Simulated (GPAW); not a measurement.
Crystal: ZrO2.

```
Zr O
1.0
     5.26000    0.00000    0.00000
     0.00000    5.06800    0.00000
     0.00000    0.00000    5.07700
Zr O
4 8
Cartesian
  2.7878 3.7148 1.2692
  2.4722 1.3532 3.8077
  0.1578 1.3532 1.2692
  5.1022 3.7148 3.8077
  3.8345 2.3465 2.5385
  1.4255 2.7215 0.0000
  1.2045 2.7215 2.5385
  4.0555 2.3465 0.0000
  4.5289 4.7234 2.0003
  0.7311 0.3446 4.5388
  1.8989 0.3446 2.0003
  3.3611 4.7234 4.5388
```

Measurements of this composition are mostly on another form, of space group No. 14.

Base run:

| Item | Value |
| --- | --- |
| Program | GPAW 26.7.0 |
| Functional | PBE |
| Potentials or basis | GPAW PAW data sets (gpaw-data 1.2.1) |
| Cutoff | 800 eV |
| Basis | pw |
| k mesh | 4 × 4 × 4 |
| Occupations | fermi-dirac, width 0.05 eV |
| Spin | no spin polarisation |
| Hubbard terms | Zr d U = 4 eV |

Its results: band gap on the k mesh 4.83 eV, indirect (least direct gap 5.03 eV); pressure 13.2 GPa; largest force 0.382 eV/Å.

Task: The run is repeated on the same cell with these changes: hubbard terms from Zr d U = 4 eV to Zr d U = 3 eV. What comes out?

Result: Band gap on the k mesh 4.60 eV, indirect (least direct gap 4.76 eV); pressure 10.8 GPa; largest force 0.293 eV/Å.

A k mesh can miss the band edges.

Two timed runs behind this (PBE+U single point; inputs of 12 atoms) needed 8.8 min of wall time each, on one thread of Arm Neoverse V1. The hosts were shared, so the times are rough.
